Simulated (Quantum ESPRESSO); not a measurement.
# ScS (Fm-3m) in Quantum ESPRESSO: settings compared, part 3 of 4

Quantum ESPRESSO 7.5. Earlier steps stand in the parts before.

## 4. Wannier functions, PBEsol

pw.in reads:

```
&CONTROL
  calculation = 'scf'
  prefix = 'pwscf'
  outdir = './tmp'
  pseudo_dir = './pseudo'
  tprnfor = .true.
  tstress = .true.
  disk_io = 'low'
/
&SYSTEM
  ibrav = 0
  nat = 2
  ntyp = 2
  ecutwfc = 45
  ecutrho = 360
  nbnd = 15
  occupations = 'smearing'
  smearing = 'fd'
  degauss = 0.00367493
/
&ELECTRONS
  conv_thr = 4d-10
  electron_maxstep = 120
  mixing_beta = 0.5
/
ATOMIC_SPECIES
Sc    44.9559 sc_pbesol_v1.uspp.F.UPF
S     32.0600 s_pbesol_v1.4.uspp.F.UPF
CELL_PARAMETERS angstrom
   0.0000000000    2.5830000000    2.5830000000
   2.5830000000    0.0000000000    2.5830000000
   2.5830000000    2.5830000000    0.0000000000
ATOMIC_POSITIONS crystal
Sc     0.5000000000    0.5000000000    0.5000000000
S      0.0000000000    0.0000000000    0.0000000000
K_POINTS automatic
7 7 7 0 0 0
```

nscf.in reads:

```
&CONTROL
  calculation = 'nscf'
  prefix = 'pwscf'
  outdir = './tmp'
  pseudo_dir = './pseudo'
  disk_io = 'low'
/
&SYSTEM
  ibrav = 0
  nat = 2
  ntyp = 2
  ecutwfc = 45
  ecutrho = 360
  nbnd = 26
  occupations = 'smearing'
  smearing = 'fd'
  degauss = 0.00367493
  nosym = .true.
  noinv = .true.
/
&ELECTRONS
  conv_thr = 1d-09
  electron_maxstep = 120
  mixing_beta = 0.5
  diago_full_acc = .true.
/
ATOMIC_SPECIES
Sc    44.9559 sc_pbesol_v1.uspp.F.UPF
S     32.0600 s_pbesol_v1.4.uspp.F.UPF
CELL_PARAMETERS angstrom
   0.0000000000    2.5830000000    2.5830000000
   2.5830000000    0.0000000000    2.5830000000
   2.5830000000    2.5830000000    0.0000000000
ATOMIC_POSITIONS crystal
Sc     0.5000000000    0.5000000000    0.5000000000
S      0.0000000000    0.0000000000    0.0000000000
K_POINTS crystal
125
  0.00000000   0.00000000   0.00000000 8.00000000e-03
  0.00000000   0.00000000   0.20000000 8.00000000e-03
  0.00000000   0.00000000   0.40000000 8.00000000e-03
  0.00000000   0.00000000   0.60000000 8.00000000e-03
  0.00000000   0.00000000   0.80000000 8.00000000e-03
  0.00000000   0.20000000   0.00000000 8.00000000e-03
[... 117 lines left out ...]
  0.80000000   0.80000000   0.60000000 8.00000000e-03
  0.80000000   0.80000000   0.80000000 8.00000000e-03
```

pw2wan.in reads:

```
&INPUTPP
  prefix = 'pwscf'
  outdir = './tmp'
  seedname = 'w'
  write_mmn = .true.
  write_amn = .true.
  scdm_proj = .true.
  scdm_entanglement = 'erfc'
  scdm_mu = 15.4
  scdm_sigma = 1
/
```

bands.in reads:

```
&CONTROL
  calculation = 'bands'
  prefix = 'pwscf'
  outdir = './tmp'
  pseudo_dir = './pseudo'
  disk_io = 'low'
/
&SYSTEM
  ibrav = 0
  nat = 2
  ntyp = 2
  ecutwfc = 45
  ecutrho = 360
  nbnd = 26
  occupations = 'smearing'
  smearing = 'fd'
  degauss = 0.00367493
/
&ELECTRONS
  conv_thr = 1d-08
  electron_maxstep = 120
  mixing_beta = 0.5
  diago_full_acc = .true.
/
ATOMIC_SPECIES
Sc    44.9559 sc_pbesol_v1.uspp.F.UPF
S     32.0600 s_pbesol_v1.4.uspp.F.UPF
CELL_PARAMETERS angstrom
   0.0000000000    2.5830000000    2.5830000000
   2.5830000000    0.0000000000    2.5830000000
   2.5830000000    2.5830000000    0.0000000000
ATOMIC_POSITIONS crystal
Sc     0.5000000000    0.5000000000    0.5000000000
S      0.0000000000    0.0000000000    0.0000000000
K_POINTS crystal
77
  0.00000000   0.00000000   0.00000000 1
  0.04166700   0.00000000   0.04166700 1
  0.08333300   0.00000000   0.08333300 1
  0.12500000   0.00000000   0.12500000 1
  0.16666700   0.00000000   0.16666700 1
  0.20833300   0.00000000   0.20833300 1
[... 69 lines left out ...]
  0.53125000   0.06250000   0.53125000 1
  0.50000000   0.00000000   0.50000000 1
```

w.win reads:

```
num_wann = 13
num_bands = 22
auto_projections = true
dis_num_iter = 0
num_iter = 400
conv_tol = 1.0d-9
conv_window = 4
num_print_cycles = 40
fermi_energy = 12.3976
bands_plot = true
write_hr = true
mp_grid = 5 5 5
exclude_bands = 1-4
begin unit_cell_cart
ang
  0.0000000000   2.5830000000   2.5830000000
  2.5830000000   0.0000000000   2.5830000000
  2.5830000000   2.5830000000   0.0000000000
end unit_cell_cart
begin atoms_frac
Sc   0.5000000000   0.5000000000   0.5000000000
S    0.0000000000   0.0000000000   0.0000000000
end atoms_frac
begin kpoint_path
G   0.0000000000   0.0000000000   0.0000000000  X   0.5000000000   0.0000000000   0.5000000000
X   0.5000000000   0.0000000000   0.5000000000  W   0.5000000000   0.2500000000   0.7500000000
W   0.5000000000   0.2500000000   0.7500000000  K   0.3750000000   0.3750000000   0.7500000000
K   0.3750000000   0.3750000000   0.7500000000  G   0.0000000000   0.0000000000   0.0000000000
G   0.0000000000   0.0000000000   0.0000000000  L   0.5000000000   0.5000000000   0.5000000000
L   0.5000000000   0.5000000000   0.5000000000  U   0.6250000000   0.2500000000   0.6250000000
U   0.6250000000   0.2500000000   0.6250000000  W   0.5000000000   0.2500000000   0.7500000000
W   0.5000000000   0.2500000000   0.7500000000  L   0.5000000000   0.5000000000   0.5000000000
L   0.5000000000   0.5000000000   0.5000000000  K   0.3750000000   0.3750000000   0.7500000000
U   0.6250000000   0.2500000000   0.6250000000  X   0.5000000000   0.0000000000   0.5000000000
end kpoint_path
bands_num_points = 12
begin kpoints
  0.00000000   0.00000000   0.00000000
  0.00000000   0.00000000   0.20000000
  0.00000000   0.00000000   0.40000000
  0.00000000   0.00000000   0.60000000
  0.00000000   0.00000000   0.80000000
  0.00000000   0.20000000   0.00000000
[... 117 lines left out ...]
  0.80000000   0.80000000   0.60000000
  0.80000000   0.80000000   0.80000000
end kpoints
```

Potentials or basis: GBRV 1.5 PBEsol.

Command:

```sh
OMP_NUM_THREADS=1 pw.x -in pw.in > pw.out
OMP_NUM_THREADS=1 pw.x -in nscf.in > nscf.out
wannier90.x -pp w
OMP_NUM_THREADS=1 pw2wannier90.x -in pw2wan.in > pw2wan.out
wannier90.x w
OMP_NUM_THREADS=1 pw.x -in bands.in > bands.out
```

pw.out:

```text
This program is part of the open-source Quantum ESPRESSO suite
     for quantum simulation of materials; please cite
[... 9 lines left out ...]
     --------------------
     sticks:   dense  smooth     PW     G-vecs:    dense   smooth      PW
     Sum        1177     583    187                26813     9409    1639

     Using Slab Decomposition

     bravais-lattice index     =            0
     lattice parameter (alat)  =       6.9030  a.u.
     unit-cell volume          =     232.5947 (a.u.)^3
     number of atoms/cell      =            2
     number of atomic types    =            2
     number of electrons       =        17.00
     number of Kohn-Sham states=           15
     kinetic-energy cutoff     =      45.0000  Ry
     charge density cutoff     =     360.0000  Ry
     scf convergence threshold =      4.0E-10
     mixing beta               =       0.5000
     number of iterations used =            8  plain     mixing
     Exchange-correlation= SLA  PW   PSX  PSC
                           (   1   4  10   8   0   0   0)

     celldm(1)=   6.903006  celldm(2)=   0.000000  celldm(3)=   0.000000
     celldm(4)=   0.000000  celldm(5)=   0.000000  celldm(6)=   0.000000

     crystal axes: (cart. coord. in units of alat)
               a(1) = (   0.000000   0.707107   0.707107 )
               a(2) = (   0.707107   0.000000   0.707107 )
               a(3) = (   0.707107   0.707107   0.000000 )

     reciprocal axes: (cart. coord. in units 2 pi/alat)
               b(1) = ( -0.707107  0.707107  0.707107 )
               b(2) = (  0.707107 -0.707107  0.707107 )
               b(3) = (  0.707107  0.707107 -0.707107 )

     PseudoPot. # 1 for Sc read from file:
     sc_pbesol_v1.uspp.F.UPF
     Pseudo is Ultrasoft + core correction, Zval = 11.0
     Generated by new atomic code, or converted to UPF format
     Using radial grid of  849 points,  6 beta functions with:
                l(1) =   0
                l(2) =   0
                l(3) =   1
                l(4) =   1
                l(5) =   2
                l(6) =   2
     Q(r) pseudized with  6 coefficients,  rinner =    1.200   1.200   1.200
                                                       1.200   1.200

     PseudoPot. # 2 for S  read from file:
     s_pbesol_v1.4.uspp.F.UPF
     Pseudo is Ultrasoft + core correction, Zval =  6.0
     Generated by new atomic code, or converted to UPF format
     Using radial grid of  907 points,  6 beta functions with:
                l(1) =   0
                l(2) =   0
                l(3) =   1
                l(4) =   1
                l(5) =   2
                l(6) =   2
     Q(r) pseudized with  8 coefficients,  rinner =    1.300   1.300   1.300
                                                       1.300   1.300

     atomic species   valence    mass     pseudopotential
     Sc               11.00    44.95590     Sc( 1.00)
     S                 6.00    32.06000     S ( 1.00)

     48 Sym. Ops., with inversion, found

   Cartesian axes

     site n.     atom                  positions (alat units)
         1        Sc     tau(   1) = (   0.7071068   0.7071068   0.7071068  )
         2        S      tau(   2) = (   0.0000000   0.0000000   0.0000000  )

     number of k points=    20  Fermi-Dirac smearing, width (Ry)=  0.0037
                       cart. coord. in units 2pi/alat
        k(    1) = (   0.0000000   0.0000000   0.0000000), wk =   0.0058309
        k(    2) = (   0.1010153   0.1010153  -0.1010153), wk =   0.0466472
        k(    3) = (   0.2020305   0.2020305  -0.2020305), wk =   0.0466472
        k(    4) = (   0.3030458   0.3030458  -0.3030458), wk =   0.0466472
        k(    5) = (   0.2020305  -0.0000000   0.0000000), wk =   0.0349854
        k(    6) = (   0.3030458   0.1010153  -0.1010153), wk =   0.1399417
[... 12 lines left out ...]
        k(   19) = (  -0.1010153  -0.5050763   0.7071068), wk =   0.1399417
        k(   20) = (   0.0000000  -0.4040610   0.6060915), wk =   0.1399417

     Dense  grid:    26813 G-vectors     FFT dimensions: (  45,  45,  45)

     Smooth grid:     9409 G-vectors     FFT dimensions: (  30,  30,  30)

     Check: negative core charge=   -0.000001

     Initial potential from superposition of free atoms

     starting charge      16.9977, renormalised to      17.0000
     Starting wfcs are   17 randomized atomic wfcs

     Self-consistent Calculation

     iteration #  1     ecut=    45.00 Ry     beta= 0.50
     Davidson diagonalization with overlap
     ethr =  1.00E-02,  avg # of iterations =  4.2

     Threshold (ethr) on eigenvalues was too large:
     Diagonalizing with lowered threshold

     Davidson diagonalization with overlap
     ethr =  2.25E-04,  avg # of iterations =  3.5

     total energy              =    -118.53671896 Ry
     estimated scf accuracy    <       0.04006915 Ry
[... 50 lines left out ...]
     iteration #  9     ecut=    45.00 Ry     beta= 0.50
     Davidson diagonalization with overlap
     ethr =  3.11E-11,  avg # of iterations =  2.6

     End of self-consistent calculation

          k = 0.0000 0.0000 0.0000 (  1243 PWs)   bands (ev):

   -37.7063 -16.4089 -16.4089 -16.4089  -3.2161   9.4009   9.4009   9.4009
    12.0167  12.0167  12.0167  12.5326  12.5326  14.9294  20.9013

          k = 0.1010 0.1010-0.1010 (  1203 PWs)   bands (ev):
[... 71 lines left out ...]
   -37.6826 -16.5605 -16.4906 -16.4671  -1.9784   6.0416   7.3222   7.9471
    10.8635  13.9190  14.5879  14.6562  15.0010  16.3536  20.5900

          k = 0.4041 0.2020 0.0000 (  1192 PWs)   bands (ev):

   -37.6899 -16.5401 -16.4638 -16.4347  -2.1622   5.9471   7.6234   7.6996
    11.9873  13.6340  14.2011  14.4177  15.7330  18.2971  18.6517

          k =-0.2020-0.4041 0.6061 (  1186 PWs)   bands (ev):
[... 11 lines left out ...]
   -37.6829 -16.5281 -16.5254 -16.4665  -1.8423   6.3314   6.4415   7.2821
    12.6869  13.6430  14.5279  14.6624  14.8706  18.5811  19.8763

     the Fermi energy is    12.3976 ev

!    total energy              =    -118.54900196 Ry
     estimated scf accuracy    <          2.9E-11 Ry
     smearing contrib. (-TS)   =      -0.00060380 Ry
     internal energy E=F+TS    =    -118.54839816 Ry

     The total energy is F=E-TS. E is the sum of the following terms:
     one-electron contribution =     -29.93861754 Ry
     hartree contribution      =      21.65153753 Ry
     xc contribution           =     -21.79181193 Ry
     ewald contribution        =     -88.46950622 Ry

     convergence has been achieved in   9 iterations

     Forces acting on atoms (cartesian axes, Ry/au):

     atom    1 type  1   force =     0.00000000    0.00000000    0.00000000
     atom    2 type  2   force =     0.00000000    0.00000000    0.00000000

     Total force =     0.000000     Total SCF correction =     0.000000

     Computing stress (Cartesian axis) and pressure

          total   stress  (Ry/bohr**3)                   (kbar)     P=      -12.93
  -0.00008790  -0.00000000  -0.00000000          -12.93       -0.00       -0.00
  -0.00000000  -0.00008790  -0.00000000           -0.00      -12.93       -0.00
  -0.00000000  -0.00000000  -0.00008790           -0.00       -0.00      -12.93

=------------------------------------------------------------------------------=
   JOB DONE.
=------------------------------------------------------------------------------=
```

Run time: 2.1 min. Hardware: 1 thread of Arm Neoverse V1, shared host; peak memory 0.12 GiB.

What came out:

- Free energy: -1612.9413 eV
- Pressure: -1.3 GPa
- Band gap on the k mesh: none (metal or under the smearing width)
- Total Wannier spread: 31.90 Å² over 13 functions
- RMS miss of the Wannier bands: 0.044 eV

Levels at the corners of the path, in eV from the Fermi level:
```tsv
point	band 5	band 6	band 7	band 8	band 9	band 10	band 11	band 12	band 13	band 14
Γ	-15.61	-3.00	-3.00	-3.00	-0.38	-0.38	-0.38	0.13	0.13	2.53
X	-14.45	-6.45	-4.26	-4.26	-2.31	1.02	2.30	2.30	2.69	3.29
W	-14.24	-5.83	-5.83	-5.47	0.75	0.75	1.90	2.31	2.34	7.03
K	-14.27	-6.16	-5.95	-4.71	-0.55	1.96	2.14	2.40	2.41	4.94
Γ	-15.61	-3.00	-3.00	-3.00	-0.38	-0.38	-0.38	0.13	0.13	2.53
L	-14.16	-7.61	-5.05	-5.05	1.75	1.75	2.01	2.24	4.64	4.64
U	-14.27	-6.16	-5.95	-4.71	-0.55	1.96	2.14	2.40	2.41	4.94
W	-14.24	-5.83	-5.83	-5.47	0.75	0.75	1.90	2.31	2.34	7.03
L	-14.16	-7.61	-5.05	-5.05	1.75	1.75	2.01	2.24	4.64	4.64
K	-14.27	-6.16	-5.95	-4.71	-0.55	1.96	2.14	2.40	2.41	4.94
U	-14.27	-6.16	-5.95	-4.71	-0.55	1.96	2.14	2.40	2.41	4.94
X	-14.45	-6.45	-4.26	-4.26	-2.31	1.02	2.30	2.30	2.69	3.29
```

Wannier functions:
```csv
function,nearest atom,distance (Å),spread (Å²),on-site energy from the reference level (eV)
1,2 S,0.59,1.62,-5.00
2,2 S,0.54,1.44,-5.15
3,2 S,0.51,1.50,-4.51
4,2 S,1.26,4.87,2.02
5,1 Sc,0.01,1.23,1.86
6,1 Sc,0.02,1.20,1.72
7,1 Sc,0.06,1.26,1.81
8,1 Sc,0.03,1.24,1.80
9,1 Sc,0.01,1.23,1.82
10,2 S,1.07,6.00,5.04
11,1 Sc,1.97,3.30,3.50
12,1 Sc,1.64,4.55,3.69
13,2 S,0.37,2.43,-1.66
```

Parts of the spread (Å²): invariant 18.93, diagonal 1.360, off-diagonal 11.61, total 31.90. Against the direct bands the interpolation misses by 44 meV (root mean square) and 281 meV at most, for states up to 1 eV over the reference level.

Caveat: the k mesh is coarse.

(Part 3 of 4 ends here.)
